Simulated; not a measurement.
**Stress against strain in CsI**

```yaml
crystal:
  lattice:
    - [4.56670, 0.00000, 0.00000]
    - [0.00000, 4.56670, 0.00000]
    - [0.00000, 0.00000, 4.56670]
  atoms:
    - { symbol: Cs, position: [0.00000, 0.00000, 0.00000] }
    - { symbol: I, position: [0.50000, 0.50000, 0.50000] }
```

Atoms are numbered in the order listed.

The cell is COD entry 9008790, as deposited and not checked against the literature; nothing was relaxed.

No spin–orbit coupling, which matters for the heavy atoms here.

Theory: DFT, LDA, all-electron LAPW, scalar-relativistic.

Settings: a Γ-centred 7×7×7 k mesh, Fermi–Dirac smearing of 0.01 eV, basis error target 0.25 meV/atom, no spin polarisation.

The strain is applied along the Cartesian axes of the cell as listed (the other components stay zero). Fractional coordinates are held (clamped ions).

σ is the change of stress from the unstrained cell, whose pressure is -1.41 GPa (positive in compression); in σ tension is positive, so slopes are stress–strain coefficients at that pressure.

Only quantities that a quadratic follows smoothly over the whole series are listed; rougher ones are left out.

```
    εzz  σzz (GPa)  σxx (GPa)
-0.0200      -0.43      -0.07
 0.0000       0.00       0.00
 0.0100       0.20       0.03
 0.0200       0.40       0.06
```

(1) Fit the series and read off the stiffness at zero strain.

(2) One run, at εzz = -0.0100, is withheld. Predict its row.

Answers

(1) Least-squares fits y = p0 + p1 x + p2 x² to the rows give σzz (GPa): p1 = 20.7, p2 = -34; σxx (GPa): p1 = 3.24, p2 = -11. So C11 = 21 GPa and C12 = 3 GPa, which gives B = (C11 + 2 C12)/3 = 9 GPa.

(2) The fits give -0.21, -0.03; the run gave -0.21, -0.03.

Time and hardware: 5 timed runs behind this (inputs of 2 atoms) took 17 to 21 s of wall time each (median 21 s), on one thread of Arm Neoverse N1 or Arm Neoverse V2. Launch command: `dft run input.yaml --threads 1 --pin off --max-ram 3072MiB --backend cpu --events-out ev --progress --plain --runs-dir out`. The hosts were shared with other jobs. The program was a development build.
